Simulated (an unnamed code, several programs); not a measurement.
A 12-atom cell of ZrAs2 started from a crystallographic database, relaxed with r2SCAN in the unnamed code (plane waves, PAW): space group Pnma (No. 62), orthorhombic; conventional cell a = 6.821 Å, b = 3.722 Å, c = 9.079 Å, 19.21 Å³ an atom. Around Zr lie 9 As at 2.79–2.97 Å; around As lie 5 Zr at 2.82–2.97 Å and 2 As at 2.92 Å; around As lie 4 As at 2.57–2.92 Å and 4 Zr at 2.79–2.89 Å. The cell was then scaled with its shape and fractional coordinates held, which makes it stiffer than a relaxed compression. Spin-unpolarised throughout; all numbers are computed.

```tsv
V (Å³/atom)	E (meV/atom)
18.058	28.97
19.211	0.00
19.787	5.88
20.364	22.78
```

(1) Pass a cubic E = c₀ + c₁u + c₂u² + c₃u³, with u = V − 19.355 Å³, through these points.

(2) Where is the minimum, and what bulk modulus follows?

(3) Predict the energy and the pressure at the withheld volume, 18.635 Å³.

Results:

(1) c₀ = 0.33, c₁ = +5.057, c₂ = 18.735, c₃ = -1.6856 (meV and Å³).

(2) dE/du = 0 at u = -0.133, so V₀ = 19.22 Å³. B = V₀ d²E/dV² = 19.22 × (2c₂ + 6c₃u) = 19.22 × 38.812 = 746 meV/Å³, and 1 meV/Å³ is 0.16022 GPa: 120 GPa. A third-order Birch-Murnaghan fit to all five points gives 19.22 Å³ and 119 GPa.

(3) With u = -0.720: E ≈ 7.03 meV and P = −dE/dV ≈ +3.93 GPa. The run gives 6.99 meV and, from its stress, +3.92 GPa.

Cost: 5 of the runs behind this (r2SCAN single point; inputs of 12 atoms) took 36 to 43 s of wall time each (median 38 s), on 2 threads of Arm Neoverse V1. Launch command: `dft run input.yaml --threads 2 --pin off --max-ram 3686MiB --backend cpu --events-out ev --progress --plain --runs-dir out`. The hosts were shared, so the times are rough. The unnamed code was a development build.
